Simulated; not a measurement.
Ionic part of the dielectric constant of CsH at 13 GPa, mode by mode

All numbers below come from DFT PBE, scalar-relativistic, plane waves, PAW. Settings: 420 eV plane-wave cutoff, Γ-centred 6×6×6 mesh, fixed occupations. No spin polarisation. Phonons by linear response, acoustic sum rule imposed.

It takes space group Pm-3m (No. 221, cubic). The conventional cell has a = 3.351 Å, b = 3.351 Å, c = 3.351 Å, α = 90.00°, β = 90.00°, γ = 90.00°. Cs (site symmetry m-3m) is surrounded by 8 H at 2.90 Å. H (site symmetry m-3m) has 8 Cs at 2.90 Å as nearest neighbours.

Spin–orbit coupling is left out, which matters for heavy elements. Other phases may be more stable at this pressure. The run warned that the force constants aren't converged on this k mesh, so the frequencies and all that is formed from them are rough.

The primitive cell has V = 37.62 Å³ and ε∞,yy = 4.773. Each polar mode adds Δε = (4.92064×10⁷/V)·S/ν² along y, with S its oscillator strength in e²/amu, ν in cm⁻¹ and V in Å³.

Q: From these modes, find each Δε and ε0,yy.
```tsv
ν (cm⁻¹)	S_yy (e²/amu)
655.3	1.423
```

A:
```csv
ν (cm⁻¹),Δε
655.3,4.34
```

The sum is 4.336, so ε0,yy = 9.11; the run's tensor has 9.11.

Q: Where do the longitudinal modes lie for a wave vector along y?

A: At 905 cm⁻¹. The Lyddane–Sachs–Teller product Π(ν_LO/ν_TO)² = 1.91 matches ε0/ε∞ = 1.91.

This CsCl-type form isn't the usual stable structure of the compound at low pressure.

The PBE phonon run behind this took 11 s of wall time on one thread (processor not recorded). The program was a development build.
